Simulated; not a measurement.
¹⁷⁵Lu nuclear quadrupole resonance in LaLuO3

Cell: a Materials Project structure (computed, not necessarily an observed phase), taken as it stands.

```cif
data_LaLuO3
_symmetry_space_group_name_H-M 'Pnma'
_symmetry_Int_Tables_number 62
_cell_length_a 5.9711
_cell_length_b 8.3219
_cell_length_c 5.7862
_cell_angle_alpha 90.000
_cell_angle_beta 90.000
_cell_angle_gamma 90.000
loop_
_atom_site_label
_atom_site_type_symbol
_atom_site_symmetry_multiplicity
_atom_site_Wyckoff_symbol
_atom_site_fract_x
_atom_site_fract_y
_atom_site_fract_z
La La 4 c 0.9512 0.7500 0.0140
Lu Lu 4 b 0.0000 0.5000 0.5000
O9 O 8 d 0.3029 0.0618 0.6955
O15 O 4 c 0.4518 0.2500 0.1167
```

One atom of each set is listed.

Level of theory: DFT, PBE, plane waves and PAW, scalar-relativistic, 420 eV cutoff, Γ-centred 4×3×4 k-points, Fermi–Dirac smearing 0.02 eV.

¹⁷⁵Lu: I = 7/2, Q = 3490 mb (year-2017 value). Static lattice, zero field.

(1) The simulated lines lie at 66.3, 67.3, 104.9, 133.6 MHz. What are |C_Q|, η and |V_zz| at Lu?

## Answers

(1) For I = 7/2 and η = 0 the lines are |C_Q|/14 times 1, 2 and 3; η shifts the lowest up most. At large η the states mix, and weaker lines appear at sums of the main ones; lines under 5 % of the strongest are left out. Here |C_Q| = 508 MHz, η = 0.60 and |V_zz| = 6.03 × 10²¹ V/m². The calculation gives V_zz positive; the lines don't show the sign. The site has 6 O at 2.18–2.21 Å.

At this cell the PBE pressure is 6 GPa, so with PBE the cell would grow if it were relaxed. The entry's cell may itself be off. Without spin–orbit coupling the gradients at and beside Lu can be off by some per cent, at some sites by more.

Run time: the run behind this (20 atoms in its input) took 56 s (wall time) on one thread of Intel Xeon Platinum 8375C (Ice Lake), with a peak memory of 1 GiB. Launch command: `dft run input.yaml --threads 1 --pin off --max-ram 2560MiB --backend cpu --events-out ev --progress --plain --runs-dir out`. The host was shared, so the time is rough. The program was a development build.
